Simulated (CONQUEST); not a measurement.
Crystal: GaSb.

```
Sb Ga
1.0
     4.32608    0.00000    0.00000
     0.00000    4.32608    0.00000
     0.00000    0.00000    6.11800
Sb Ga
2 2
Direct
  0.49801 0.00391 0.74559
  0.99801 0.50391 0.24559
  0.00478 0.99357 0.00356
  0.50478 0.49357 0.50356
```

The cell isn't the ideal one: atoms moved at random, drawn with an rms of 0.05 Å.

Base run:

| Quantity | Value |
| --- | --- |
| Program | CONQUEST 1.3 |
| Functional | PBE |
| Potentials or basis | PseudoDojo NC PBE, SZP, grid cutoff 120 Ha |
| k mesh | 6 × 6 × 5 |
| Occupations | fermi-dirac, width 0.05 eV |
| Spin | no spin polarisation |

Its results: band gap on the k mesh 0.11 eV; pressure 5.2 GPa; largest force 0.757 eV/Å.

Question: The run is repeated on the same cell with these changes: potentials or basis from PseudoDojo NC PBE, SZP, grid cutoff 120 Ha to PseudoDojo NC PBE, SZ, grid cutoff 120 Ha. What comes out?

Answer: Band gap on the k mesh 0.05 eV; pressure 5.8 GPa; largest force 0.826 eV/Å.

Caveats: the atomic basis is small; spin-orbit coupling is left out, which moves the levels of the heavy elements; the basis of atomic orbitals isn't converged, which shifts pressures, moduli and gaps; an odd mesh through Γ misses points on the zone boundary, where band edges often lie (some runs); the box holds several primitive cells, so bands are folded and the points are those of the box's own zone (some runs).

Of two timed runs behind this (PBE single point), the shorter took 16 s of wall time and the longer 32 s, on one thread of Intel Xeon 6975P-C (Granite Rapids). Launch command: `Conquest`. The hosts were shared with other jobs.
